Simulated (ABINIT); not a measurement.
# LiMg (Pm-3m) in ABINIT: equation of state

How stiff is LiMg in PBE, and what volume does it want? The cell is scaled to several volumes.

Program: ABINIT 10.8.3 (patched build). These are calculated values, not measurements. Logs are shortened: lines on timing, memory, paths and dates and some standing lists are left out, and cuts for length are marked. The log counts tension as positive stress, the text compression.

**1. The crystal as given**

The structure is cubic, space group Pm-3m (No. 221). Conventional cell: a = 3.415 Å, b = 3.415 Å, c = 3.415 Å, α = 90.00°, β = 90.00°, γ = 90.00°. Mg (site symmetry m-3m) has 8 Li at 2.96 Å as nearest neighbours. Around Li (site symmetry m-3m) lie 8 Mg at 2.96 Å.

The cell comes from a database or a generator and needn't be the stable form of this composition.

**2. Equation of state, PBE**

run.abi

```
ndtset 7
getwfk -1
scalecart1 3*0.9795861087
scalecart2 3*0.9864848297
scalecart3 3*0.9932883884
scalecart4 3*1.0000000000
scalecart5 3*1.0066227096
scalecart6 3*1.0131594038
scalecart7 3*1.0196128224

pp_dirpath "./"
pseudos "Mg.GGA_PBE-JTH.xml, Li.GGA_PBE-JTH.xml"

acell 3*1.0
rprim
     6.4540307663     0.0000000000     0.0000000000
     0.0000000000     6.4540307663     0.0000000000
     0.0000000000     0.0000000000     6.4540307663
ntypat 2
znucl 12 3
natom 2
typat 1 2
xred
     0.5000000000     0.5000000000     0.5000000000
     0.0000000000     0.0000000000     0.0000000000

ecut 517.016339 eV
pawecutdg 38.0

kptopt 1
ngkpt 8 8 8
nshiftk 1
shiftk 0.0 0.0 0.0

ixc 11

nband 11
occopt 3
tsmear 0.05 eV

nstep 100
tolvrs 1.0e-9

iomode 3
prtwf 1
prtden 0
prteig 0
prtebands 0
```

Potentials or basis: JTH PAW PBE v2.0.

The run is started by

```bash
abinit run.abi > log 2>&1
```

run.abo:

```text
.Version 10.8.3 of ABINIT
 DATASET    1 : space group Pm -3 m (#221); Bravais cP (primitive cubic)
================================================================================
 Values of the parameters that define the memory need for DATASET  1.
     intxc =       0    ionmov =       0      iscf =      17    lmnmax =       9
     lnmax =       5     mgfft =      27  mpssoang =       2    mqgrid =    3001
     natom =       2  nloc_mem =       2    nspden =       1   nspinor =       1
    nsppol =       1      nsym =      48    n1xccc =       1    ntypat =       2
    occopt =       3   xclevel =       2
       mpw =        1016          nfft =       19683          nkpt =          35
 PAW method is used; the additional fine FFT grid is defined by:
   mgfftf=        36    nfftf =     46656
================================================================================
================================================================================
[... 71 lines left out ...]
 DATASET    7 : space group Pm -3 m (#221); Bravais cP (primitive cubic)
================================================================================
 Values of the parameters that define the memory need for DATASET  7.
     intxc =       0    ionmov =       0      iscf =      17    lmnmax =       9
     lnmax =       5     mgfft =      27  mpssoang =       2    mqgrid =    3001
     natom =       2  nloc_mem =       2    nspden =       1   nspinor =       1
    nsppol =       1      nsym =      48    n1xccc =       1    ntypat =       2
    occopt =       3   xclevel =       2
       mpw =        1144          nfft =       19683          nkpt =          35
 PAW method is used; the additional fine FFT grid is defined by:
   mgfftf=        40    nfftf =     64000
================================================================================
================================================================================

--------------------------------------------------------------------------------
------------- Echo of variables that govern the present computation ------------
--------------------------------------------------------------------------------
 -outvars: echo values of preprocessed input variables --------
            acell      1.0000000000E+00  1.0000000000E+00  1.0000000000E+00 Bohr
              amu      2.43050000E+01  6.94100000E+00
             ecut      1.90000000E+01 Hartree
           getwfk          -1
              ixc          11
           jdtset        1    2    3    4    5    6    7
         kptrlatt        8    0    0      0    8    0      0    0    8
          kptrlen1     5.05782311E+01
          kptrlen2     5.09344275E+01
          kptrlen3     5.12857105E+01
          kptrlen4     5.16322461E+01
          kptrlen5     5.19741915E+01
          kptrlen6     5.23116957E+01
[... 146 lines left out ...]
--------------------------------------------------------------------------------

[... 720 lines left out ...]
 getcut: wavevector=  0.0000  0.0000  0.0000  ngfft=  40  40  40
         ecut(hartree)=     38.000   => boxcut(ratio)=   2.21873

 getcut : COMMENT -
  Note that boxcut > 2.2 ; recall that boxcut=Gcut(box)/Gcut(sphere) = 2
  is sufficient for exact treatment of convolution.
  Such a large boxcut is a waste : you could raise ecut
  e.g. ecut=   46.766431 Hartrees makes boxcut=2

--------------------------------------------------------------------------------

-inwffil : will read wavefunctions from disk file runo_DS4_WFK.nc

================================================================================
[... 174 lines left out ...]
 getcut: wavevector=  0.0000  0.0000  0.0000  ngfft=  40  40  40
         ecut(hartree)=     38.000   => boxcut(ratio)=   2.20442

 getcut : COMMENT -
  Note that boxcut > 2.2 ; recall that boxcut=Gcut(box)/Gcut(sphere) = 2
  is sufficient for exact treatment of convolution.
  Such a large boxcut is a waste : you could raise ecut
  e.g. ecut=   46.164923 Hartrees makes boxcut=2

--------------------------------------------------------------------------------

-inwffil : will read wavefunctions from disk file runo_DS5_WFK.nc

================================================================================
[... 319 lines left out ...]
-Cartesian components of stress tensor (GPa)         [Pressure= -1.4929E+00 GPa]
- sigma(1 1)=  1.49286163E+00  sigma(3 2)=  0.00000000E+00
- sigma(2 2)=  1.49286163E+00  sigma(3 1)=  0.00000000E+00
- sigma(3 3)=  1.49286163E+00  sigma(2 1)=  0.00000000E+00

== END DATASET(S) ==============================================================
================================================================================

 -outvars: echo values of variables after computation  --------
            acell      1.0000000000E+00  1.0000000000E+00  1.0000000000E+00 Bohr
           etotal1    -7.1100138947E+01
           etotal2    -7.1100474738E+01
           etotal3    -7.1100700847E+01
           etotal4    -7.1100824013E+01
           etotal5    -7.1100862868E+01
           etotal6    -7.1100798133E+01
           etotal7    -7.1100644156E+01
            fcart1    -0.0000000000E+00 -0.0000000000E+00 -0.0000000000E+00
                      -0.0000000000E+00 -0.0000000000E+00 -0.0000000000E+00
            fcart2    -0.0000000000E+00 -0.0000000000E+00 -0.0000000000E+00
                      -0.0000000000E+00 -0.0000000000E+00 -0.0000000000E+00
            fcart3    -0.0000000000E+00 -0.0000000000E+00 -0.0000000000E+00
                      -0.0000000000E+00 -0.0000000000E+00 -0.0000000000E+00
            fcart4    -0.0000000000E+00 -0.0000000000E+00 -0.0000000000E+00
                      -0.0000000000E+00 -0.0000000000E+00 -0.0000000000E+00
            fcart5    -0.0000000000E+00 -0.0000000000E+00 -0.0000000000E+00
                      -0.0000000000E+00 -0.0000000000E+00 -0.0000000000E+00
[... 38 lines left out ...]
                       0.0000000000E+00  0.0000000000E+00  0.0000000000E+00
           xangst1     1.6728029520E+00  1.6728029520E+00  1.6728029520E+00
                       0.0000000000E+00  0.0000000000E+00  0.0000000000E+00
           xangst2     1.6845836426E+00  1.6845836426E+00  1.6845836426E+00
                       0.0000000000E+00  0.0000000000E+00  0.0000000000E+00
           xangst3     1.6962018280E+00  1.6962018280E+00  1.6962018280E+00
                       0.0000000000E+00  0.0000000000E+00  0.0000000000E+00
           xangst4     1.7076629988E+00  1.7076629988E+00  1.7076629988E+00
                       0.0000000000E+00  0.0000000000E+00  0.0000000000E+00
           xangst5     1.7189723550E+00  1.7189723550E+00  1.7189723550E+00
                       0.0000000000E+00  0.0000000000E+00  0.0000000000E+00
           xangst6     1.7301348258E+00  1.7301348258E+00  1.7301348258E+00
                       0.0000000000E+00  0.0000000000E+00  0.0000000000E+00
           xangst7     1.7411550900E+00  1.7411550900E+00  1.7411550900E+00
                       0.0000000000E+00  0.0000000000E+00  0.0000000000E+00
             xred      5.0000000000E-01  5.0000000000E-01  5.0000000000E-01
                       0.0000000000E+00  0.0000000000E+00  0.0000000000E+00
 Calculation completed.
```

Wall time 55 s (1 thread of Arm Neoverse V1, shared host); peak memory 0.13 GiB.

What came out:

```yaml
Equilibrium_volume: "20.25 Å³/atom (rough: see the caveat)"
Bulk_modulus: 26 GPa (rough)
```

Energy against volume, from the lowest point:
```tsv
volume (Å³/atom)	energy (meV/atom)
18.724	9.85
19.122	5.28
19.521	2.20
19.919	0.53
20.317	0.00
20.716	0.88
21.114	2.98
```

Caveat: pressures at fixed basis lie under the slope of the energies; the fit is doubtful: noisy points or a state that changes with volume.
